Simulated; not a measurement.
BaBrF:

```
Ba Br F
1.0
     4.50800    0.00000    0.00000
     0.00000    4.50800    0.00000
     0.00000    0.00000    7.44100
Ba Br F
2 2 2
Direct
  0.00000 0.50000 0.80890
  0.50000 0.00000 0.19110
  0.00000 0.50000 0.35030
  0.50000 0.00000 0.64970
  0.50000 0.50000 0.00000
  0.00000 0.00000 0.00000
```

Base run:

- Program: an electronic-structure code
- Functional: PBEsol
- Potentials or basis: all-electron LAPW, scalar-relativistic
- Cutoff: 215 eV
- Density cutoff: 859 eV
- Basis error allowed: 0.001 eV/atom
- k mesh: 6 × 6 × 4
- Occupations: fermi-dirac, width 0.05 eV
- Spin: no spin polarisation

Its results: band gap on the k mesh 4.72 eV, direct; pressure -1.3 GPa; largest force 0.065 eV/Å.

Problem. The run is repeated on the same cell with these changes: functional from PBEsol to LDA; basis error allowed from 0.001 eV/atom to 0.002 eV/atom. What comes out?

Solution. Band gap on the k mesh 4.63 eV, direct; pressure -3.4 GPa; largest force 0.202 eV/Å.

Caveats: spin-orbit coupling is left out, which moves the levels of the heavy elements.

Not every run made on this cell is shown here.

Wall times with 6 atoms in the input: PBEsol single point, 19 s; LDA band structure, 27 s. They ran on 4 threads of AMD EPYC 7R43 (Zen 3). Each time covers all that its run computed. The hosts were shared, so the times are rough. The program was a development build.
